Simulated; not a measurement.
CaHg:

```
Hg Ca
1.0
     3.75465    0.00000    0.00000
     0.00000    3.75465    0.00000
     0.00000    0.00000    3.75465
Hg Ca
1 1
Direct
  0.50000 0.50000 0.50000
  0.00000 0.00000 0.00000
```

The cell comes from a database or a generator and needn't be the stable form of this composition.

- Program: an electronic-structure code
- Task: relaxation of cell and atoms
- Functional: PBE
- Potentials or basis: built-in PAW
- Cutoff: 420 eV (not typed: the program's choice for these potentials)
- k mesh: 7 × 7 × 7
- Occupations: fermi-dirac, width 0.05 eV
- Spin: no spin polarisation

At the start: volume 26.47 Å³/atom.

Where does the relaxation end?

It ends after 4 steps and the volume is 27.42 Å³/atom (+3.6 %); space group Pm-3m (No. 221, to 0.05 Å).

Step by step:
```csv
step,energy change (eV),largest force (eV/Å),volume (Å³)
1,0.0000,0.0000,52.93
2,-0.0079,0.0000,54.71
3,-0.0079,0.0000,54.84
4,-0.0082,0.0000,54.84
```

Final structure:
```cif
data_structure
_symmetry_space_group_name_H-M 'P 1'
_symmetry_Int_Tables_number 1
_cell_length_a 3.7993
_cell_length_b 3.7993
_cell_length_c 3.7993
_cell_angle_alpha 90.000
_cell_angle_beta 90.000
_cell_angle_gamma 90.000
_cell_volume 54.84
loop_
_atom_site_label
_atom_site_type_symbol
_atom_site_fract_x
_atom_site_fract_y
_atom_site_fract_z
_atom_site_occupancy
Hg1 Hg 0.50000 0.50000 0.50000 1
Ca1 Ca 0.00000 0.00000 0.00000 1
```

Caveat: the plane-wave basis is chosen anew once the cell has moved, so the energies of steps on either side of that aren't comparable.

Timing: the PBE cell relaxation behind this (2 atoms in its input) took 2.9 s (wall time) on 2 threads of Arm Neoverse V2, with a peak memory of 0.31 GiB. Command: `dft run input.yaml --threads 2 --pin off --max-ram 5632MiB --backend cpu --events-out ev --progress --plain --runs-dir out`. The host was shared, and the program was a development build.
